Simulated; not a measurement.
## GeS₂, one structure, two calculations

Cell: a COD entry whose atoms were relaxed with PBE, the cell held.

```cif
data_GeS2
_symmetry_space_group_name_H-M 'Fdd2'
_symmetry_Int_Tables_number 43
_cell_length_a 11.6600
_cell_length_b 22.3400
_cell_length_c 6.8600
_cell_angle_alpha 90.000
_cell_angle_beta 90.000
_cell_angle_gamma 90.000
loop_
_atom_site_label
_atom_site_type_symbol
_atom_site_symmetry_multiplicity
_atom_site_Wyckoff_symbol
_atom_site_fract_x
_atom_site_fract_y
_atom_site_fract_z
Ge1 Ge 8 a 0.0000 0.0000 0.9940
Ge3 Ge 16 b 0.6230 0.8611 0.5126
S7 S 16 b 0.5470 0.4246 0.7935
S11 S 16 b 0.6629 0.5186 0.1576
S15 S 16 b 0.5586 0.3718 0.3173
```

One atom of each set is listed; the run and its k-mesh use a cell of 18 atoms with edges of 11.68, 6.76, 12.60 Å.

First run. Computed with an electronic-structure code: DFT, PBE, plane waves and PAW, scalar-relativistic, 420 eV cutoff, Γ-centred 6×6×6 k-points, Fermi–Dirac smearing 0.02 eV.

```csv
site,V_zz (10²¹ V/m²),η
Ge1,-2.23,0.04
Ge3,-1.51,0.24
S7,-18.94,0.41
S11,-20.2,0.42
S15,-19.29,0.36
```

Second run. The same atoms and settings, except that spin–orbit coupling is included (fully relativistic PAW files).

(1) Given the first result, estimate the second.

## Answers

(1) 

```json
{"site": "Ge1", "V_zz": "-2.23", "η": "0.04", "change of V_zz": "0.00"}
{"site": "Ge3", "V_zz": "-1.51", "η": "0.24", "change of V_zz": "0.00"}
{"site": "S7", "V_zz": "-18.95", "η": "0.41", "change of V_zz": "-0.01"}
{"site": "S11", "V_zz": "-20.2", "η": "0.42", "change of V_zz": "0.00"}
{"site": "S15", "V_zz": "-19.29", "η": "0.36", "change of V_zz": "0.00"}
```

No V_zz moves by more than 0.01.

The database positions were far from equilibrium, so the relaxed structure may not be the compound's real one.

Of two timed runs behind this (inputs of 18 atoms), the shorter took 3.2 min of wall time and the longer 11 min, on 4 threads of Intel Xeon Platinum 8488C (Sapphire Rapids). Launch command: `dft run input.yaml --threads 4 --pin off --max-ram 8192MiB --backend cpu --events-out ev --progress --plain --runs-dir out`. The hosts were shared, so the times are rough. The program was a development build.
